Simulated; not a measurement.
A 5-atom cell of BaMg₂Sb₂ started from a crystallographic database, relaxed with r2SCAN: the symmetry is P-3m1 (No. 164, trigonal); a = 4.790 Å, c = 8.191 Å in the conventional setting, 32.56 Å³ an atom. Ba is surrounded by 6 Sb at 3.54 Å; Mg is surrounded by 4 Sb at 2.90 Å; Sb is surrounded by 4 Mg at 2.90 Å and 3 Ba at 3.54 Å. The primitive cell holds 5 atoms in 162.79 Å³. No spin polarisation and no zero-point or thermal motion.

Computed values: PBE gives a gap of 0.88 eV and PBE0 (25 % exact exchange) 1.98 eV; one over PBE's mean ε∞ is 0.096. HSE06 (6×6×2) gives a least gap of 1.37 eV and a least direct gap of 2.12 eV.

**Question.** What is the density?

**Answer.** The cell holds 1 Ba, 2 Mg, 2 Sb: M = 1×137.327 + 2×24.305 + 2×121.760 = 429.46 u in V = 162.79 Å³. ρ = 1.66054 × M/V = 1.66054 × 429.46/162.79 = 4.381 g/cm³, for the static r2SCAN lattice.

**Question.** Taking the gap as linear in the share of unscreened exchange, estimate the gap of the hybrid whose share is 1/ε∞.

**Answer.** The slope is (1.98 − 0.88)/0.25 = 4.40 eV per unit share, so E_g ≈ 0.88 + 4.40 × 0.096 = 1.30 eV. The run with that share gives 1.29 eV (6×6×2 mesh), -0.01 eV from the straight line.

**Question.** At what wavelength does absorption set in by HSE06, excitons left aside?

**Answer.** λ = 1239.84 eV nm/E: 905 nm for the least gap, where it needs phonons and is weak, and 585 nm for direct transitions. The direct edge lies in the visible range.

No spin-orbit coupling is included; it can move band edges with weight on the heavy atoms by tenths of an eV.

The meshes of the hybrids are coarse, so their gaps aren't converged to the digits shown.

Run times: 8 timed runs behind this (inputs of 5 atoms) needed 3.5 s to 2.6 min of wall time each (median 28 s), on 2 threads of AMD EPYC 7R13 (Zen 3), plus one NVIDIA H100 GPU for 3 of the runs. For example: PBE band structure, 6.4 s on 2 threads; PBE0 single point, 44 s on one NVIDIA H100 GPU, with 2 threads. The times give a sense of scale, and aren't a controlled comparison. The hosts were shared, so the times are rough. The program was a development build.
